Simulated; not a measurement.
LaSb, 2 atoms in the cell. It takes space group Fm-3m (No. 225, cubic). The conventional cell has a = 6.490 Å, b = 6.490 Å, c = 6.490 Å, α = 90.00°, β = 90.00°, γ = 90.00°. La (site symmetry m-3m) has 6 Sb at 3.25 Å as nearest neighbours. Around Sb (site symmetry m-3m) lie 6 La at 3.25 Å. 

```yaml
Program: an electronic-structure code
Task: band structure
Functional: HSE03
Potentials_or_basis: built-in PAW
Cutoff: "420 eV (not typed: the program's choice for these potentials)"
k_mesh: 4 × 4 × 4
Occupations: fermi-dirac, width 0.05 eV
Spin: no spin polarisation
Path: "[[\"G\", \"X\", \"W\", \"K\", \"G\", \"L\", \"U\", \"W\", \"L\", \"K\"], [\"U\", \"X\"]]"
Points_for_each_segment_of_the_path: 4
```

Potentials or basis: built-in PAW.

The run is started by

```console
$ dft run input.yaml --threads 2 --pin off --max-ram 5632MiB --backend cpu --events-out ev --progress --plain --runs-dir out
```

Hardware: 2 threads of Intel(R) Xeon(R) Platinum 8488C (Sapphire Rapids), on a shared host.

Question: How long does it take, and how much memory?

Answer: Wall time 120 s on 2 threads of Intel(R) Xeon(R) Platinum 8488C (Sapphire Rapids), on a shared host, peak memory 0.99 GiB. Counts: scf iterations 17, plane waves 1363, k points 8, bands 19.
